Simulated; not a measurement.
Clean, relaxed (001) surface of WS$_{2}$, space group R3m (No. 160) (top face towards +c; held atoms: 1, 2, 3, 4):

```xyz
12
Lattice="6.3144 0.0000 0.0000 -3.1572 5.4684 0.0000 0.0000 0.0000 19.1453" Properties=species:S:1:pos:R:3 pbc="T T T"
S     3.1572    1.8228    8.0000
S     1.5786    4.5570    8.0000
S     0.0000    1.8228    8.0000
S    -1.5786    4.5570    8.0000
W     1.5786    0.9114    9.5770
W     0.0000    3.6456    9.5770
W     4.7358    0.9114    9.5770
W     3.1572    3.6456    9.5770
S     3.1572    1.8228   11.1541
S     1.5786    4.5570   11.1541
S     0.0000    1.8228   11.1541
S    -1.5786    4.5570   11.1541
```

These are results of an electronic-structure code, DFT PBE+D3(BJ), scalar-relativistic, plane waves, PAW, not measurements. Settings: cutoff 420 eV, Γ-centred mesh 3×3×1 on the computed 15-atom cell, Gaussian smearing of 0.05 eV; no spin polarisation. A dipole correction removes the field between periodic images along c.

H2O is put on the top face, one molecule per 34.5 Å², and relaxed from 3 starts; the cell is lengthened along c to keep the vacuum. E_ads is per molecule, from the clean relaxed slab and the free relaxed molecule; negative means bound; no zero-point or thermal terms, forces under 0.04 eV/Å, and the free molecule is spin-polarised where open-shell. Heights count from the highest slab atom. Δp counts per cell along +c.

```csv
start,E_ads (eV),molecule,lowest atom's height (Å),shortest contact,Δp (e·Å)
"heteroatom down, lowest atom O over a hollow S-S-S site",-0.17,whole,2.64,H–S 2.81 Å,-0.095
"upright, lowest atom H over a hollow S-S-S site",-0.16,whole,2.33,H–S 2.50 Å,+0.028
"random tilt, lowest atom H over a hollow S-S-S site",-0.17,whole,2.38,H–S 2.56 Å,-0.058
```

Each end is the local minimum that its start leads to.

The reference crystal is a form of WS2, which isn't its usual structure.

Wall time of the runs, where recorded: PBE+D3(BJ) single point (3 runs, 3 to 15 atoms), 3 to 21 s each on 2 threads of Arm Neoverse V1; PBE+D3(BJ) cell relaxation (3 atoms), 29 s on one thread of AMD EPYC 9R45 (Zen 5); PBE+D3(BJ) relaxation (4 runs, 12 to 15 atoms), 19 s to 8.1 min each on 2 threads of Arm Neoverse V1. The times give a sense of scale, and aren't a controlled comparison. The hosts were shared with other jobs. The program was a development build.
